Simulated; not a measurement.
**LaZn: a single-point run**

Aim: a sound single-point run of LaZn. The structure is shown as the input types it.

Computed with an electronic-structure code (DFT, PBE, all-electron PAW with datasets made for the crystal, scalar-relativistic, unless a step's input says otherwise).

## 1. The system as given

Symmetry: Pm-3m, No. 221, cubic system. Conventional cell: a = 1.984 Å, b = 1.984 Å, c = 1.984 Å, α = 90.00°, β = 90.00°, γ = 90.00°. La (site symmetry m-3m) is surrounded by 8 Zn at 1.72 Å. Zn (site symmetry m-3m) has 8 La at 1.72 Å as nearest neighbours.

Structure file:

```cif
data_structure
_symmetry_space_group_name_H-M 'P 1'
_symmetry_Int_Tables_number 1
_cell_length_a 1.9844
_cell_length_b 1.9844
_cell_length_c 1.9844
_cell_angle_alpha 90.000
_cell_angle_beta 90.000
_cell_angle_gamma 90.000
_cell_volume 7.81
loop_
_atom_site_label
_atom_site_type_symbol
_atom_site_fract_x
_atom_site_fract_y
_atom_site_fract_z
_atom_site_occupancy
La1 La 0.50000 0.50000 0.50000 1
Zn1 Zn 0.00000 0.00000 0.00000 1
```

## 2. Running it

input.yaml reads:

```yaml
crystal:
  lattice:
    - [1.98441375, 0.0, 0.0]
    - [0.0, 1.98441375, 0.0]
    - [0.0, 0.0, 1.98441375]
  atoms:
    - { symbol: La, position: [0.5, 0.5, 0.5] }
    - { symbol: Zn, position: [0.0, 0.0, 0.0] }
kpoints:
  mp_grid: { grid: [9, 9, 9] }
  band_path:
    path:
      - [0.0, 0.0, 0.0]
      - [0.0, 0.5, 0.0]
      - [0.5, 0.5, 0.0]
      - [0.0, 0.0, 0.0]
      - [0.5, 0.5, 0.5]
      - [0.0, 0.5, 0.0]
      - [0.5, 0.5, 0.5]
      - [0.5, 0.5, 0.0]
    npoints: 8
scf:
  occupations: { method: fermi_dirac, width: 0.05 }
  max_iter: 60
hamiltonian:
  xc: pbe
  pseudopotentials: { kind: all_electron, datasets: crystal }
output:
  forces: true
  stress: true
  eigenvalues: true
  efg: { contact_densities: true }
```

Started as:

```bash
$ dft run input.yaml --threads 1 --pin off --max-ram 2048MiB --backend cpu --events-out ev --progress --plain --runs-dir out
```

Q: Will this input give a usable result? If not, why, and what should change?

This run ends as converged, with warnings (band levels unverified, crystal datasets made, gradients without spin orbit). It gives a pressure of 5392 GPa, which is large; a structure far from rest gives such values too, whatever the setting.

A unit slip has squeezed all distances to about half. The shortest distance in the input is 1.72 Å, between atoms 1 (La) and 2 (Zn).

Remedy: give the lengths in the unit that the input reads.

Run times: of two timed runs behind this (inputs of 2 atoms), the shorter took 20 s of wall time and the longer 85 s, on one thread of Intel Xeon Platinum 8259CL (Skylake/Cascade Lake). The hosts were shared with other jobs. The program was a development build.
